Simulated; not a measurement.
# NbRu3 (P-6m2): a series of runs

The runs below take NbRu3 through band structure, with PBEsol.

Program: an electronic-structure code. These are calculated values, not measurements. Logs are shortened: lines on timing, memory, paths and dates and some standing lists are left out, and cuts for length are marked.

## 1. The crystal as given

It takes space group P-6m2 (No. 187, hexagonal). The conventional cell has a = 2.775 Å, b = 2.775 Å, c = 8.653 Å, α = 90.00°, β = 90.00°, γ = 120.00°. Ru (site symmetry 3m) is surrounded by 9 Ru at 2.59 to 2.78 Å and 3 Nb at 2.80 Å. Ru (site symmetry -6m2) is surrounded by 12 Ru at 2.59 to 2.78 Å. Nb (site symmetry -6m2) has 6 Nb at 2.78 Å and 6 Ru at 2.80 Å as nearest neighbours.

The cell comes from a database or a generator and needn't be the stable form of this composition.

## 2. Band structure, PBEsol, 14.43 Å³/atom

input.yaml reads:

```yaml
crystal:
  lattice:
    - [2.7750604702, 0.0, 0.0]
    - [-1.3875302351, 2.4032728643, 0.0]
    - [0.0, 0.0, 8.65273632]
  atoms:
    - { symbol: Ru, position: [0.3333333333, 0.6666666667, 0.235094] }
    - { symbol: Ru, position: [0.3333333333, 0.6666666667, 0.764906] }
    - { symbol: Ru, position: [0.0, 0.0, 0.0] }
    - { symbol: Nb, position: [0.0, 0.0, 0.5] }
hamiltonian:
  xc: pbesol
  pseudopotentials: { kind: paw }
kpoints:
  mp_grid: { grid: [9, 9, 3] }
  band_path:
    path:
      - [[0.0, 0.0, 0.0], [0.5, 0.0, 0.0], [0.3333333333, 0.3333333333, 0.0], [0.0, 0.0, 0.0], [0.0, 0.0, 0.5], [0.5, 0.0, 0.5], [0.3333333333, 0.3333333333, 0.5], [0.0, 0.0, 0.5]]
      - [[0.5, 0.0, 0.5], [0.5, 0.0, 0.0]]
      - [[0.3333333333, 0.3333333333, 0.0], [0.3333333333, 0.3333333333, 0.5]]
    npoints: 14
scf:
  occupations: { method: fermi_dirac, width: 0.05 }
  n_extra_bands: 10
output:
  forces: true
  stress: true
  eigenvalues: true
  fatbands: true
  write_density: true
  write_potential: true
  elf: true
  volumetric_format: npy
```

Potentials or basis: built-in PAW.

Launch:

```
> dft run input.yaml --threads 2 --pin off --max-ram 5632MiB --backend cpu --events-out ev --progress --plain --runs-dir out
```

Standard output:

```text
Warning: RAYON_NUM_THREADS=2 ignored (pool sized by the plan → 2); use --threads N
scf.n_extra_bands = 10 over 31 filled bands (N_el = 61.0): the run solves 41 bands
Engine: dft, x86_64-unknown-linux-gnu
Pseudopotentials: kind: paw
Pseudopotential: Ru, paw, valence charge 16, recommended cutoff 420 eV (normal), Ru.paw
Pseudopotential: Nb, paw, valence charge 13, recommended cutoff 420 eV (normal), Nb.paw
Functional definition: PBEsol
  exchange = pbesol_x
  correlation = pbesol_c
Crystal: 4 atoms, lattice volume = 57.707 Å³
Basis set: ecut = 420 eV, 1145 PW (Γ), exchange–correlation on 40×40×120 points (8 copies of the dense FFT grid, shifted against one another)
Bands: 41, of which v1, the nominal top of the filled ones, is band 31 counted from 1 (30 counted from 0)
Symmetry: 12 space group operations
Space group: P-6m2 (ITA 187), of the structure as read, at distance tolerance 3.9e-5 Å
k-points: 24 of 243 (time reversal used)
Non-local potential: Ru, projectors of the file, l = 0: 3, l = 1: 2, l = 2: 2, l = 3: 1
Non-local potential: Nb, projectors of the file, l = 0: 3, l = 1: 2, l = 2: 2, l = 3: 1
PAW form: soft (Blöchl's): semilocal exchange-correlation on the pseudo side does not see the compensation charge
PAW frozen core: Ru, regenerated for the run's functional, and the local potential with it (the file was generated under x = pbe(κ = 0.804, μ = 0.2195149727645171), c = pbe(β = 0.06672455060314922))
PAW frozen core: Nb, regenerated for the run's functional, and the local potential with it (the file was generated under x = pbe(κ = 0.804, μ = 0.2195149727645171), c = pbe(β = 0.06672455060314922))
PAW one-centre angular grid: Ru, 590 points (default); XC on 64 Gauss nodes
PAW one-centre angular grid: Nb, 590 points (default); XC on 64 Gauss nodes
Initial density: superposition of atomic densities (neutral atoms: chi_scale 0, normalization atom), corrected by the library's trained network
Initial wavefunctions: pseudopotential atomic-orbital guess
Functional: x = pbesol(κ = 0.804, μ = 0.12345679012345678), c = pbesol(β = 0.046)
SCF iter   1: F=—  HF=-21944.680595 eV  |F-HF|=—  |Δ(HF+E_count)|=         —  Δρ=1.54e-2  dr2=3.15e-1  ethr=1.77e-3  ⟨swp⟩=5.6  Hψ=3546  notcnv=0  defer=12
preconditioner: auto → Kerker (q_TF=auto, 2.754 Å⁻¹)  [metal: Δε(μ)=0.048 eV  Ē_g=6.824 eV  σ=0.050 eV  W_gap=0.23  n_scr=24 (ndim 8)  ℏωp=26.3 eV  f_vac=0.000  D(μ)=5.99/eV (n_scr^D=64)]
SCF iter   2: F=—  HF=-21944.664235 eV  |F-HF|=—  |Δ(HF+E_count)|=   1.64e-2  Δρ=7.45e-3  dr2=7.92e-2  ethr=5.17e-4  ⟨swp⟩=1.1  Hψ=1178  notcnv=0  defer=25
SCF iter   3: F=—  HF=-21944.659003 eV  |F-HF|=—  |Δ(HF+E_count)|=   5.23e-3  Δρ=1.04e-3  dr2=1.04e-3  ethr=1.30e-4  ⟨swp⟩=1.0  Hψ=941  notcnv=0  defer=33
SCF iter   4: F=—  HF=-21944.658892 eV  |F-HF|=—  |Δ(HF+E_count)|=   1.11e-4  Δρ=1.97e-4  dr2=1.98e-5  ethr=1.71e-6  ⟨swp⟩=2.6  Hψ=1661  notcnv=0  defer=33
SCF iter   5: F=—  HF=-21944.658930 eV  |F-HF|=—  |Δ(HF+E_count)|=   3.76e-5  Δρ=6.75e-5  dr2=8.13e-6  ethr=3.24e-8  ⟨swp⟩=2.2  Hψ=1398  notcnv=0  defer=33
SCF iter   6: F=-21944.658929 eV  HF=-21944.658929 eV  |F-HF|=2.50e-8  |Δ(HF+E_count)|=   4.73e-7  Δρ=1.28e-5  dr2=6.46e-8  ethr=1.64e-10  ⟨swp⟩=11.6  Hψ=6644  notcnv=0
SCF 1 converged in 6 iterations: F = -21944.658929 eV  dr2 = 6.46e-8
NSCF: frozen V_eff on 129 k-points
SCF converged after 6 iterations
Free energy (F): -21944.658929 eV
Harris-Foulkes:  -21944.658929 eV  (|F-HF|=2.50e-8)
Internal energy: -21944.608361 eV  (E = F + TS)
E sigma→0 (E₀):  -21944.633645 eV
Entropy (-TS):   -0.050568 eV (-12.642 meV/atom)
Fermi energy:    22.076580 eV
--- Per-component energies (eV) ---
  E_band       = -237.021829
  E_kinetic    = 1941.196894
  E_local      = -4928.772974  (includes V_loc(G=0)·N_el)
  E_nonlocal   = 1156.436875
  E_hartree    = 1650.554234
  E_xc         = -744.128746
  E_vxc        = -930.165986  (∫ρ·V_xc dr)
  E_paw        = -13216.479269  (= ΣΔE_a)
  E_vpaw       = -776.819214  (= ΣTr[D̂ρ^β])
  E_aug_tail   = -0.000553  (compensation charges beyond the density's cutoff)
  E_ewald      = -7804.363418
  E_core_change = 0.948597  (= ΣΔE_core)
  E_smearing   = -0.050568  (= −TS)
  E_closure    = 0.000000  (closes the sum)
  Σ components = -21944.658929   (vs F -21944.658929, Δ=0.00e0)
--- Forces (eV/Å), atoms counted from 1 ---
  atom   1  Ru    -0.00000000     0.00000000     0.21153891
  atom   2  Ru    -0.00000000    -0.00000000    -0.21153891
  atom   3  Ru     0.00000000     0.00000000    -0.00000000
  atom   4  Nb     0.00000000     0.00000000    -0.00000000
  max |Σ_I F_I| component: 6.94e-18 eV/Å
--- Stress (GPa, compression-positive) ---
       -5.399253      -0.000000      -0.000000
       -0.000000      -5.399253       0.000000
       -0.000000       0.000000       9.405108
  P = ⅓ Tr σ = -0.4645 GPa (-4.645 kbar)
--- Band table (eV; the first three rows and the last of 24) ---
  k-point 0: bands = ["-50.9767", "-50.6191", "-50.5925", "-32.3808", "-21.3322", "-20.6642", "-20.6624", "-20.6624", "-20.3297", "-20.3101", "-20.3101", "-20.2874", "-20.2874", "-8.5368", "-7.5590", "-7.5590", "14.4555", "16.0266", "16.4004", "17.1446", "19.1824", "19.1824", "19.3618", "19.3618", "19.7941", "20.0762", "20.0762", "20.1882", "20.8326", "20.9955", "20.9955", "21.8394", "21.8394", "23.1576", "23.1576", "23.3687", "23.3687", "23.9068", "26.1844", "26.1844", "33.1310"]
  k-point 1: bands = ["-50.9767", "-50.6192", "-50.5925", "-32.3808", "-21.3293", "-20.6738", "-20.6624", "-20.6624", "-20.3229", "-20.3101", "-20.3101", "-20.2873", "-20.2873", "-8.5370", "-7.5590", "-7.5590", "14.7023", "15.7559", "16.1506", "17.1565", "19.1681", "19.1681", "19.3630", "19.3630", "19.9462", "20.0670", "20.0670", "20.4390", "21.0342", "21.0342", "21.3240", "22.0455", "22.0455", "22.6301", "22.6301", "23.0620", "23.6517", "23.6517", "26.2183", "26.2183", "34.1892"]
  k-point 2: bands = ["-50.9651", "-50.6100", "-50.5860", "-32.3463", "-21.3068", "-20.8014", "-20.6828", "-20.5873", "-20.4215", "-20.3556", "-20.3267", "-20.3001", "-20.2949", "-8.5041", "-7.7782", "-7.6075", "14.8829", "16.3515", "16.7708", "17.4945", "18.8080", "18.8825", "19.4523", "19.4705", "19.5364", "19.9140", "20.2625", "20.3833", "20.5862", "20.8806", "21.0867", "21.8922", "21.9537", "22.0163", "23.2333", "23.4682", "23.6085", "24.6950", "26.1145", "27.2456", "33.0807"]
  k-point 23: bands = ["-50.8625", "-50.5307", "-50.5305", "-32.0390", "-21.2037", "-21.1378", "-21.1239", "-20.7244", "-20.7184", "-20.6388", "-20.5761", "-20.4883", "-20.4176", "-8.7897", "-8.7850", "-8.2147", "16.8684", "17.5250", "17.8021", "17.8851", "17.9549", "18.4615", "18.5840", "19.2158", "19.5539", "19.6611", "20.3241", "20.7989", "21.2014", "22.0045", "22.8619", "23.2879", "23.8431", "23.9307", "23.9838", "25.6538", "29.1447", "29.3265", "29.8631", "30.3887", "30.8892"]
```

It took 11 s on 2 threads of Intel Xeon Platinum 8488C (Sapphire Rapids), shared host; peak memory 0.51 GiB.

Results:

- Free energy: -21944.6589 eV
- Pressure: -0.5 GPa
- Largest force: 0.212 eV/Å
- Band gap on the k mesh: none (metal or under the smearing width)

Caveat: the PAW data sets come from PBE, with cores solved anew for the run's functional, which leaves a small shift of forces and pressure.

## 3. Band structure, PBEsol, 14.73 Å³/atom

Changes to input.yaml since step 2:

```diff
@@ -4,3 +4,3 @@
     - [-1.3875302351, 2.4032728643, 0.0]
-    - [0.0, 0.0, 8.65273632]
+    - [0.0, 0.0, 8.83300166]
   atoms:
@@ -28,3 +28,3 @@
   eigenvalues: true
-  fatbands: true
+  fatbands: false
   write_density: true
```

Potentials or basis: built-in PAW.

Launch:

```
> dft run input.yaml --threads 2 --pin off --max-ram 5632MiB --backend cpu --events-out ev --progress --plain --runs-dir out
```

Run time: 7.8 s. Hardware: 2 threads of Intel Xeon Platinum 8488C (Sapphire Rapids), shared host; peak memory 0.5 GiB.

Results (log left out):

```yaml
Free_energy: -21944.6873 eV
Pressure: -6.6 GPa
Largest_force: 0.017 eV/Å
Band_gap_on_the_k_mesh: none (metal or under the smearing width)
```

Caveat: the PAW data sets come from PBE, with cores solved anew for the run's functional, which leaves a small shift of forces and pressure.
